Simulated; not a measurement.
# Al on a Zn site in ZnSe, calculated

Level of theory: PBEsol, collinear spin where a state has unpaired electrons to hold, scalar-relativistic; plane waves to 420 eV (PAW set soft_2), k-mesh 2×2×2 shifted by half a step.

The relaxed host crystal (Kohn–Sham gap 1.24 eV over the whole zone):

```cif
data_structure
_symmetry_space_group_name_H-M 'P 1'
_symmetry_Int_Tables_number 1
_cell_length_a 3.9833
_cell_length_b 3.9833
_cell_length_c 3.9833
_cell_angle_alpha 60.000
_cell_angle_beta 60.000
_cell_angle_gamma 60.000
_cell_volume 44.69
loop_
_atom_site_label
_atom_site_type_symbol
_atom_site_fract_x
_atom_site_fract_y
_atom_site_fract_z
_atom_site_occupancy
Zn1 Zn 0.00000 0.00000 0.00000 1
Se1 Se 0.75000 0.75000 0.75000 1
```

Supercell of 32 atoms, rows of the matrix [[-1,3,-1],[3,-1,-1],[-1,-1,-1]] times the cell vectors; Al on a Zn site at (0.000, 0.000, 0.000) in fractions of the cell above. Atoms are relaxed at the host's cell; charged cells sit in a uniform background.

Problem. How does the lattice relax around the defect, and where do the electrons go?

Solution. Distances from the Al atom (Å), by shell of the perfect crystal:

```csv
shell,perfect crystal,charge +1,charge 0
4 Se,2.44,2.42,2.44
```

```json
{"charge": "+1", "moment of the cell (μB)": "0.00", "moment on Al (μB)": "0.00", "gap of the cell on the mesh (eV)": "3.03", "carriers": "none in the bands"}
{"charge": "0", "moment of the cell (μB)": "0.23", "moment on Al (μB)": "0.01", "gap of the cell on the mesh (eV)": "0.00", "carriers": "in a band of the host or near its edge"}
```

On this mesh the host's own supercell has a gap of 3.15 eV.

Problem. What do these numbers say about the valence and the carriers?

Solution. At charge 0 a carrier lies in a band of the host or at its edge (levels aligned by the semicore states), so it isn't shown to be bound to the defect (semilocal functionals spread carriers too far and can miss a bound one), and no level is taken from that state.

Problem. Which charge does the defect take as the Fermi level crosses the gap?

Solution. No transition between neighbouring charges can be given. At the conduction band bottom the charges +1 and 0 tie once band filling is counted. Lowest charge for a Fermi level at the valence band top: +1, at mid gap: +1 (among the charges +1, 0). With the Fermi level at the valence band top the state +1 costs -0.99 eV, and -0.37 eV with the Fermi level at mid gap, which lies 0.62 eV above the valence band top; atoms are taken from and to the elements' standard states, where compounds of them would form first, so a negative cost isn't reached.

No formation energy is given for the neutral state, since the neutral cell holds a carrier in a band.

Caveats: semilocal functionals make gaps too small, which shifts levels too; small supercell, so energies and levels can be off by tenths of an eV; the atoms kept the symmetry of the start, so a distorted state could lie lower; the program doubts the potential alignment, as is usual in cells this small.

Cost: 6 of the runs behind this took 1.3 s to 2.6 min of wall time each (median 9.2 s), on 8 threads of Arm Neoverse V1. For example: PBEsol cell relaxation (2 atoms), 2.1 s; PBEsol phonon run, 8.9 s; PBEsol single point (32 atoms), 9.5 s; PBEsol relaxation (2 runs, 32 atoms), 40 s to 2.6 min each. Launch command: `dft run input.yaml --threads 8 --pin off --max-ram 16384MiB --backend cpu --events-out ev --progress --plain --runs-dir out`. The times give a sense of scale, and aren't a controlled comparison. The machines were shared, so the times are rough. The program was a development build.
